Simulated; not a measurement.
# SrAg₅: computed properties

The calculation used an electronic-structure code, DFT PBEsol, scalar-relativistic, plane waves, PAW.

Settings: cutoff 420 eV, Γ-centred mesh 6×6×8 on the computed 6-atom cell, Gaussian smearing of 0.10 eV; no spin polarisation.

The structure is relaxed at this level of theory with its symmetry kept. Whether it is the stable form of this composition wasn't checked.

```xyz
6
Lattice="5.6013 0.0000 0.0000 -2.8006 4.8508 0.0000 0.0000 0.0000 4.5981" Properties=species:S:1:pos:R:3 pbc="T T T"
Sr    0.0000    0.0000    0.0000
Ag    0.0000    3.2339    0.0000
Ag    2.8006    1.6169    0.0000
Ag    2.8006    0.0000    2.2991
Ag    1.4003    2.4254    2.2991
Ag   -1.4003    2.4254    2.2991
```

```json
{
 "Space group": "P6/mmm (No. 191)",
 "Volume per atom": "20.82 Å³",
 "Formation energy from the elements' standard states (uncorrected)": "-0.175 eV/atom",
 "Kohn–Sham band gap": "none (metal)",
 "Density of states at the Fermi level": "2.20 states/eV per cell",
 "Bulk modulus": "76 GPa",
 "Its pressure derivative": "5.4",
 "Bader charges (e)": "Sr (1 in the cell) 1.37, Ag (2 in the cell) -0.31, Ag (3 in the cell) -0.25"
}
```

Cost: 9 runs of about 9.7 core-minutes in all, on Arm Neoverse V1 (shared hosts).